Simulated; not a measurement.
# Zr3O: a stacking-fault curve

The task, for Zr3O: slide the crystal rigidly across a (0 0 1) plane.

The COD entry's cell or inner coordinates are ideal or old and differ from later refinements, so a difference from it is no clean test against experiment.

Computed with an electronic-structure code (DFT PBEsol, scalar-relativistic, plane waves, PAW, unless a step's input says otherwise).

2 further runs of the same task are left out: 2 set aside as unsound or not needed. Runs told in other sessions of the task aren't counted.

## (1) The structure to begin with

It takes space group P6_322 (No. 182, hexagonal). The conventional cell has a = 5.583 Å, b = 5.583 Å, c = 5.156 Å, α = 90.00°, β = 90.00°, γ = 120.00°. Around Zr (site symmetry 2) lie 2 O at 2.25 Å. Around O (site symmetry 32) lie 6 Zr at 2.25 Å.

As a file:

```
CELL_PARAMETERS angstrom
-2.79170 -4.83536 0.00000
2.79170 -4.83536 0.00000
0.00000 0.00000 10.31187
ATOMIC_POSITIONS crystal
Zr 0.66061 0.33939 0.50000
Zr 0.66061 0.33939 0.00000
Zr 0.66061 0.00000 0.25000
Zr 0.66061 0.00000 0.75000
Zr 0.00000 0.66061 0.50000
Zr 0.00000 0.66061 0.00000
Zr 0.33939 0.66061 0.25000
Zr 0.33939 0.66061 0.75000
Zr 0.33939 0.00000 0.50000
Zr 0.33939 0.00000 0.00000
Zr 0.00000 0.33939 0.25000
Zr 0.00000 0.33939 0.75000
O 0.66667 0.66667 0.12500
O 0.66667 0.66667 0.62500
O 0.33333 0.33333 0.37500
O 0.33333 0.33333 0.87500
```

It is built from the cell relaxed beforehand with the same method (17.40 Å³/atom).

## (2) Zero of the scan

The input, input.yaml:

```yaml
crystal:
  lattice:
    - [-2.7916960334, -4.8353593691, 0.0]
    - [2.7916960334, -4.8353593691, 0.0]
    - [0.0, 0.0, 10.3118661577]
  atoms:
    - { symbol: Zr, position: [0.660608707, 0.339391293, 0.5] }
    - { symbol: Zr, position: [0.660608707, 0.339391293, 0.0] }
    - { symbol: Zr, position: [0.660608707, 1.0, 0.25] }
    - { symbol: Zr, position: [0.660608707, 1.0, 0.75] }
    - { symbol: Zr, position: [1.0, 0.660608707, 0.5] }
    - { symbol: Zr, position: [1.0, 0.660608707, 0.0] }
    - { symbol: Zr, position: [0.339391293, 0.660608707, 0.25] }
    - { symbol: Zr, position: [0.339391293, 0.660608707, 0.75] }
    - { symbol: Zr, position: [0.339391293, 0.0, 0.5] }
    - { symbol: Zr, position: [0.339391293, 0.0, 0.0] }
    - { symbol: Zr, position: [0.0, 0.339391293, 0.25] }
    - { symbol: Zr, position: [0.0, 0.339391293, 0.75] }
    - { symbol: O, position: [0.6666666667, 0.6666666667, 0.125] }
    - { symbol: O, position: [0.6666666667, 0.6666666667, 0.625] }
    - { symbol: O, position: [0.3333333333, 0.3333333333, 0.375] }
    - { symbol: O, position: [0.3333333333, 0.3333333333, 0.875] }
basis:
  ecutwfc: 420
kpoints:
  mp_grid: { grid: [8, 8, 4] }
hamiltonian:
  xc: pbesol
scf:
  occupations: { method: gaussian, width: 0.15 }
output:
  forces: true
  stress: true
  eigenvalues: true
```

The run is started by

```
$ dft run input.yaml --threads 2 --pin off --max-ram 5120MiB --backend cpu --events-out ev --progress --plain --runs-dir out
```

## (3) The scan: a stacking-fault curve

The cut lies on the cell's a–b face, a (0 0 1) plane of area 27.00 Å², between layers 1.29 Å apart (Zr below, O above); the cell is 10.3 Å thick. Vector c is tilted by f times 1·a + 0·b (length 5.583 Å) with the atoms' Cartesian places fixed: one unrelaxed fault per cell.

## (4) At f = 0.200

The input, input.yaml:

```yaml
crystal:
  lattice:
    - [-2.7916960334, -4.8353593691, 0.0]
    - [2.7916960334, -4.8353593691, 0.0]
    - [-0.5583392067, -0.9670718738, 10.3118661577]
  atoms:
    - { symbol: Zr, position: [0.573108707, 0.339391293, 0.4375] }
    - { symbol: Zr, position: [0.473108707, 0.339391293, 0.9375] }
    - { symbol: Zr, position: [0.623108707, 1.0, 0.1875] }
    - { symbol: Zr, position: [0.523108707, 1.0, 0.6875] }
    - { symbol: Zr, position: [0.9125, 0.660608707, 0.4375] }
    - { symbol: Zr, position: [0.8125, 0.660608707, 0.9375] }
    - { symbol: Zr, position: [0.301891293, 0.660608707, 0.1875] }
    - { symbol: Zr, position: [0.201891293, 0.660608707, 0.6875] }
    - { symbol: Zr, position: [0.251891293, 0.0, 0.4375] }
    - { symbol: Zr, position: [0.151891293, 0.0, 0.9375] }
    - { symbol: Zr, position: [-0.0375, 0.339391293, 0.1875] }
    - { symbol: Zr, position: [-0.1375, 0.339391293, 0.6875] }
    - { symbol: O, position: [0.6541666667, 0.6666666667, 0.0625] }
    - { symbol: O, position: [0.5541666667, 0.6666666667, 0.5625] }
    - { symbol: O, position: [0.2708333333, 0.3333333333, 0.3125] }
    - { symbol: O, position: [0.1708333333, 0.3333333333, 0.8125] }
basis:
  ecutwfc: 420
kpoints:
  mp_grid: { grid: [8, 8, 4] }
hamiltonian:
  xc: pbesol
scf:
  occupations: { method: gaussian, width: 0.15 }
output:
  forces: true
  stress: true
  eigenvalues: true
```

## (5) f = 0.400

The input, input.yaml:

```yaml
crystal:
  lattice:
    - [-2.7916960334, -4.8353593691, 0.0]
    - [2.7916960334, -4.8353593691, 0.0]
    - [-1.1166784134, -1.9341437476, 10.3118661577]
  atoms:
    - { symbol: Zr, position: [0.485608707, 0.339391293, 0.4375] }
    - { symbol: Zr, position: [0.285608707, 0.339391293, 0.9375] }
    - { symbol: Zr, position: [0.585608707, 1.0, 0.1875] }
    - { symbol: Zr, position: [0.385608707, 1.0, 0.6875] }
    - { symbol: Zr, position: [0.825, 0.660608707, 0.4375] }
    - { symbol: Zr, position: [0.625, 0.660608707, 0.9375] }
    - { symbol: Zr, position: [0.264391293, 0.660608707, 0.1875] }
    - { symbol: Zr, position: [0.064391293, 0.660608707, 0.6875] }
    - { symbol: Zr, position: [0.164391293, 0.0, 0.4375] }
    - { symbol: Zr, position: [-0.035608707, 0.0, 0.9375] }
    - { symbol: Zr, position: [-0.075, 0.339391293, 0.1875] }
    - { symbol: Zr, position: [-0.275, 0.339391293, 0.6875] }
    - { symbol: O, position: [0.6416666667, 0.6666666667, 0.0625] }
    - { symbol: O, position: [0.4416666667, 0.6666666667, 0.5625] }
    - { symbol: O, position: [0.2083333333, 0.3333333333, 0.3125] }
    - { symbol: O, position: [0.0083333333, 0.3333333333, 0.8125] }
basis:
  ecutwfc: 420
kpoints:
  mp_grid: { grid: [8, 8, 4] }
hamiltonian:
  xc: pbesol
scf:
  occupations: { method: gaussian, width: 0.15 }
output:
  forces: true
  stress: true
  eigenvalues: true
```

## (6) Point f = 0.600

The input, input.yaml:

```yaml
crystal:
  lattice:
    - [-2.7916960334, -4.8353593691, 0.0]
    - [2.7916960334, -4.8353593691, 0.0]
    - [-1.67501762, -2.9012156215, 10.3118661577]
  atoms:
    - { symbol: Zr, position: [0.398108707, 0.339391293, 0.4375] }
    - { symbol: Zr, position: [0.098108707, 0.339391293, 0.9375] }
    - { symbol: Zr, position: [0.548108707, 1.0, 0.1875] }
    - { symbol: Zr, position: [0.248108707, 1.0, 0.6875] }
    - { symbol: Zr, position: [0.7375, 0.660608707, 0.4375] }
    - { symbol: Zr, position: [0.4375, 0.660608707, 0.9375] }
    - { symbol: Zr, position: [0.226891293, 0.660608707, 0.1875] }
    - { symbol: Zr, position: [-0.073108707, 0.660608707, 0.6875] }
    - { symbol: Zr, position: [0.076891293, 0.0, 0.4375] }
    - { symbol: Zr, position: [-0.223108707, 0.0, 0.9375] }
    - { symbol: Zr, position: [-0.1125, 0.339391293, 0.1875] }
    - { symbol: Zr, position: [-0.4125, 0.339391293, 0.6875] }
    - { symbol: O, position: [0.6291666667, 0.6666666667, 0.0625] }
    - { symbol: O, position: [0.3291666667, 0.6666666667, 0.5625] }
    - { symbol: O, position: [0.1458333333, 0.3333333333, 0.3125] }
    - { symbol: O, position: [-0.1541666667, 0.3333333333, 0.8125] }
basis:
  ecutwfc: 420
kpoints:
  mp_grid: { grid: [8, 8, 4] }
hamiltonian:
  xc: pbesol
scf:
  occupations: { method: gaussian, width: 0.15 }
output:
  forces: true
  stress: true
  eigenvalues: true
```

(Steps that only read results are left out.)

Before running it: what results should come out? Wanted: largest shear traction sampled.

As calculated:

```
                      quantity                    value
  highest fault energy sampled  7233 mJ/m² at f = 0.400
largest shear traction sampled                 85.5 GPa
```

The highest point computed is 7233 mJ/m², at f = 0.400; the true top can lie between points. The values are for rigid blocks: relaxation normal to the plane would bring them down. Where forces pass 15 eV/Å atoms stand far too close, the PAW spheres overlap strongly and those numbers are rough.

Wall time of the runs, where recorded: PBEsol cell relaxation (8 atoms), 81 s on 2 threads of Arm Neoverse V2; PBEsol single point (4 runs, 16 atoms), 34 s to 3.1 min each on 2 threads of Intel Xeon Platinum 8259CL (Skylake/Cascade Lake). The times give a sense of scale, and aren't a controlled comparison. The hosts were shared, and the program was a development build.
